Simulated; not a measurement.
Structure from Materials Project entry mp-894 (possibly hypothetical), not relaxed further. The listed cell was then made from it by scaling, straining or moving an atom.

ZnPt: DFT, r2SCAN, all-electron PAW with datasets made for the crystal, scalar-relativistic. What sets it apart from a plain run of this crystal: volume scaled by 0.9405.

Command: `dft run input.yaml --threads 1 --pin off --max-ram 2048MiB --backend cpu --events-out ev --progress --plain --runs-dir out` The run took 35 s on 1 thread of Arm Neoverse V1, with other jobs on the host, peak memory 0.78 GiB.

```yaml
crystal:
  lattice:
    - [2.7931608244, 0.0, 0.0]
    - [0.0, 2.7931608244, 0.0]
    - [0.0, 0.0, 3.42383406]
  atoms:
    - { symbol: Zn, position: [0.5, 0.5, 0.5] }
    - { symbol: Pt, position: [0.0, 0.0, 0.0] }
kpoints:
  mp_grid: { grid: [12, 12, 9] }
scf:
  occupations: { method: fermi_dirac, width: 0.05 }
hamiltonian:
  xc: r2scan
  pseudopotentials: { kind: all_electron, datasets: crystal }
output:
  forces: true
  stress: true
  eigenvalues: true
  efg: { contact_densities: true }
```

Output (standing set-up lines are left out):

```
hamiltonian.pseudopotentials.datasets: crystal makes datasets for this crystal and solves the spheres of its atoms anew in each pass: cutoff 300.0 eV, the density's 2100.0 eV; for an error of 0.50 meV an atom under PBE, 1.0 meV for the cell; an energy difference from a run of another recipe may be off by several times the error for the cell, under r2SCAN by more, where some 0.1 meV an atom stays at smaller errors; Zn in spheres of 1.275 Å, 12 of its electrons in bands; Pt in spheres of 1.334 Å, 18 of its electrons in bands
Pseudopotential: Zn, paw, valence charge 12, recommended cutoff 300 eV (normal), Koelling and Harmon's equation, gaussian nucleus
Pseudopotential: Pt, paw, valence charge 18, recommended cutoff 300 eV (normal), Koelling and Harmon's equation, gaussian nucleus
Crystal: 2 atoms, lattice volume = 26.712 Å³
Basis set: ecut = 300 eV, 293 PW (Γ), exchange–correlation on 72×72×81 points (27 copies of the dense FFT grid, shifted against one another)
Space group: P4/mmm (ITA 123), of the structure as read, at distance tolerance 3.0e-5 Å
PAW one-centre angular grid: Zn, 590 points (default); XC on its mesh's 1899 points in the sphere
PAW one-centre angular grid: Pt, 590 points (default); XC on its mesh's 1805 points in the sphere
iter 1 solved again at ethr=2.91e-3 eV; its pass at ethr=1.00e-1 eV (dr2=8.72e-1 eV) is discarded
SCF iter   1: F=—  HF=-549897.670324 eV  |F-HF|=—  |Δ(HF+E_count)|=         —  Δρ=6.08e-2  dr2=9.13e-1  dr2_τ=9.08e-3  ethr=2.91e-3  ⟨swp⟩=2.9  Hψ=13779  notcnv=0
preconditioner: auto → none  [metal: Δε(μ)=0.052 eV  Ē_g=12.472 eV  σ=0.050 eV  W_gap=0.25  n_scr=6 (ndim 8)  ℏωp=33.7 eV  f_vac=0.000  D(μ)=0.46/eV (n_scr^D=0)  sad-step TF]
SCF iter   2: F=—  HF=-549897.582752 eV  |F-HF|=—  |Δ(HF+E_count)|=   8.76e-2  Δρ=3.52e-2  dr2=3.04e-1  dr2_τ=5.73e-4  ethr=2.91e-3  ⟨swp⟩=2.0  Hψ=5320  notcnv=0
iter 3 solved again at ethr=2.67e-5 eV; its pass at ethr=1.01e-3 eV (dr2=8.00e-3 eV) is discarded
SCF iter   3: F=—  HF=-549897.586047 eV  |F-HF|=—  |Δ(HF+E_count)|=   3.30e-3  Δρ=6.30e-3  dr2=8.26e-3  dr2_τ=6.98e-5  ethr=2.67e-5  ⟨swp⟩=2.1  Hψ=12232  notcnv=0  defer=4
SCF iter   4: F=—  HF=-549897.596817 eV  |F-HF|=—  |Δ(HF+E_count)|=   1.08e-2  Δρ=3.47e-3  dr2=1.85e-3  dr2_τ=4.27e-5  ethr=2.67e-5  ⟨swp⟩=3.0  Hψ=6585  notcnv=0
SCF iter   5: F=—  HF=-549897.621635 eV  |F-HF|=—  |Δ(HF+E_count)|=   2.48e-2  Δρ=1.17e-2  dr2=5.13e-2  dr2_τ=5.63e-4  ethr=6.17e-6  ⟨swp⟩=3.7  Hψ=7727  notcnv=0
SCF iter   6: F=—  HF=-549897.615997 eV  |F-HF|=—  |Δ(HF+E_count)|=   5.64e-3  Δρ=9.34e-3  dr2=3.34e-2  dr2_τ=4.12e-4  ethr=6.17e-6  ⟨swp⟩=4.0  Hψ=8119  notcnv=0
SCF iter   7: F=—  HF=-549897.608741 eV  |F-HF|=—  |Δ(HF+E_count)|=   7.26e-3  Δρ=3.65e-3  dr2=5.11e-3  dr2_τ=1.37e-6  ethr=6.17e-6  ⟨swp⟩=3.0  Hψ=6908  notcnv=0
SCF iter   8: F=—  HF=-549897.607260 eV  |F-HF|=—  |Δ(HF+E_count)|=   1.48e-3  Δρ=7.63e-4  dr2=2.25e-4  dr2_τ=3.36e-8  ethr=6.17e-6  ⟨swp⟩=3.0  Hψ=6081  notcnv=0
SCF iter   9: F=—  HF=-549897.607440 eV  |F-HF|=—  |Δ(HF+E_count)|=   1.80e-4  Δρ=6.72e-5  dr2=3.25e-7  dr2_τ=9.41e-7  ethr=7.49e-7  ⟨swp⟩=3.0  Hψ=6569  notcnv=0
SCF iter  10: F=—  HF=-549897.607447 eV  |F-HF|=—  |Δ(HF+E_count)|=   7.00e-6  Δρ=9.15e-5  dr2=2.89e-6  dr2_τ=3.26e-8  ethr=1.08e-9  ⟨swp⟩=4.0  Hψ=7414  notcnv=0
SCF iter  11: F=—  HF=-549897.607446 eV  |F-HF|=—  |Δ(HF+E_count)|=   1.23e-6  Δρ=2.98e-5  dr2=3.79e-7  dr2_τ=9.62e-9  ethr=1.08e-9  ⟨swp⟩=3.2  Hψ=6376  notcnv=0
SCF iter  12: F=-549897.607446 eV  HF=-549897.607446 eV  |F-HF|=1.12e-8  |Δ(HF+E_count)|=   9.70e-8  Δρ=7.67e-6  dr2=2.28e-8  dr2_τ=3.53e-10  ethr=1.08e-9  ⟨swp⟩=2.5  Hψ=4885  notcnv=0  defer=1
SCF 1 converged in 12 iterations: F = -549897.607446 eV  dr2 = 2.28e-8
  Residual-converged pass: ⟨swp⟩=3.0  Hψ=6498  notcnv=0  max |occ|·‖R‖ = 5.0e-6 eV (tolerance 5.3e-6 eV)  dr2=2.23e-8  dr2_τ=3.52e-10  dr2_onsite=5.12e-8  max |Δocc| = 3.4e-10
  greatest PAW one-centre occupation: 0.996 electrons in one spin orbital (limit 2), on the Pt atom at site 1 (counted from 0), in its partial waves of l = 1
SCF converged after 12 iterations
Free energy (F): -549897.607446 eV
Harris-Foulkes:  -549897.607446 eV  (|F-HF|=1.12e-8)
Internal energy: -549897.604798 eV  (E = F + TS)
E sigma→0 (E₀):  -549897.606122 eV
Entropy (-TS):   -0.002647 eV (-1.324 meV/atom)
Past the cutoff: the bands carry plane waves up to 2.50 times it, of which those up to 1.5 times it add -0.000725 eV an atom, each by itself; the spheres take 0.000958 eV an atom off the energy for waves past 2.50 times it
Past the cutoffs: a stress includes 0.0103 GPa for waves and charges beyond them, in addition to the slope of what the spheres take
In the spheres:  the bands' charges fall short by 1.1e-6 e at most (sound up to 1e-3)
Fermi energy:    24.285137 eV
--- Per-component energies (eV) ---
  The terms above E_closure are by the made datasets' own strengths, without shells solved beside the bands.
--- Forces (eV/Å), atoms counted from 1 ---
  atom   1  Zn     0.00000000     0.00000000     0.00000000
  atom   2  Pt    -0.00000000    -0.00000000     0.00000000
  max |Σ_I F_I| component: 1.04e-29 eV/Å
--- Stress (GPa, compression-positive) ---
       13.718347       0.000000       0.000000
        0.000000      13.718347       0.000000
        0.000000       0.000000      12.273390
  P = ⅓ Tr σ = 13.2367 GPa (132.367 kbar)
--- PAW observables at the nuclei: V_zz in 10²¹ V/m², potentials from the cell's mean, atoms counted from 1 ---
  atom   1  Zn V_zz =    -2.421361   η = -0.0000   by run symmetry: allowed
            electrostatic potential = -3957.996076 V   contact ρ = 166424.413495 e/Å³
  atom   2  Pt V_zz =   +21.157005   η = 0.0000   by run symmetry: allowed
            electrostatic potential = -16124.983236 V   contact ρ = 12052453.362042 e/Å³
--- Band table (eV; the first three rows and the last of 140) ---
  k-point 0: bands = ["-76.2403", "-29.8891", "-29.7800", "-29.7800", "12.8309", "15.8227", "15.9130", "16.8569", "16.8569", "17.1424", "19.1019", "19.8077", "22.5786", "22.5786", "23.1881", "26.8747", "33.4506"]
  k-point 1: bands = ["-76.2402", "-29.8922", "-29.7799", "-29.7799", "13.0323", "15.8776", "15.9562", "16.8727", "16.8727", "17.1491", "19.0523", "19.7408", "22.4396", "22.4396", "23.1775", "25.9755", "33.8468"]
  k-point 2: bands = ["-76.2401", "-29.9001", "-29.7795", "-29.7795", "13.6179", "16.0176", "16.0726", "16.9148", "16.9148", "17.1664", "18.9195", "19.4907", "22.1070", "22.1070", "23.1507", "24.2786", "34.9473"]
  k-point 139: bands = ["-76.2164", "-30.0105", "-30.0105", "-29.8627", "16.3182", "16.5299", "16.5299", "17.1003", "17.4617", "17.8443", "18.4746", "18.4746", "22.7482", "24.6313", "27.8301", "29.4559", "29.4559"]
```
